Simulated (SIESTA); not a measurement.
AlPt:

```xyz
2
Lattice="3.0915 0.0000 0.0000 0.0000 3.0915 0.0000 0.0000 0.0000 3.0915" Properties=species:S:1:pos:R:3 pbc="T T T"
Pt    1.5458    1.5458    1.5458
Al    0.0000    0.0000    0.0000
```

Measurements of this composition are mostly on another form, of space group No. 198.

* Program: SIESTA 5.4.2
* Task: single point
* Functional: PBE
* Potentials or basis: PseudoDojo 0.4 standard (PBE files)
* Basis: DZP (energy shift 0.003 Ry; two zetas on semicore shells)
* Grid cutoff: 800 Ry
* Energy shift: 0.003 Ry
* k mesh: 9 × 9 × 9
* Occupations: fermi-dirac, width 0.05 eV
* Spin: no spin polarisation

On this cell: pressure -0.3 GPa; largest force zero by symmetry; band gap on the k mesh none (metal or under the smearing width).

The same run follows on a disturbed copy (atoms moved at random, drawn with an rms of 0.05 Å):

```xyz
2
Lattice="3.0915 0.0000 0.0000 0.0000 3.0915 0.0000 0.0000 0.0000 3.0915" Properties=species:S:1:pos:R:3 pbc="T T T"
Pt    1.5652    1.6067    1.5169
Al   -0.0030   -0.0163    0.0119
```

**Question.** What changes?

**Answer.** The energy (extrapolated to zero smearing) moves by +8.9 meV/atom; pressure 0.3 GPa; largest force 0.400 eV/Å; band gap on the k mesh none (metal or under the smearing width).

Forces in eV/Å, atoms in the order of the input:
```
Pt  -0.103 -0.342  0.182
Al   0.104  0.341 -0.182
```

Stress tensor (GPa, compression positive):
```
 0.39  0.24 -0.12
 0.24  0.09 -0.42
-0.12 -0.42  0.34
```

Caveats: short orbitals over semicore shells can move pressures by several GPa; the basis of atomic orbitals isn't converged, which shifts pressures, moduli and gaps.

Time and hardware: two timed runs behind this (PBE single point; inputs of 2 atoms) took 3 min of wall time each, on one thread of AMD EPYC 7R43 (Zen 3). Launch command: `siesta AlPt.fdf > AlPt.out 2>&1`. The hosts were shared with other jobs, which can slow a run.
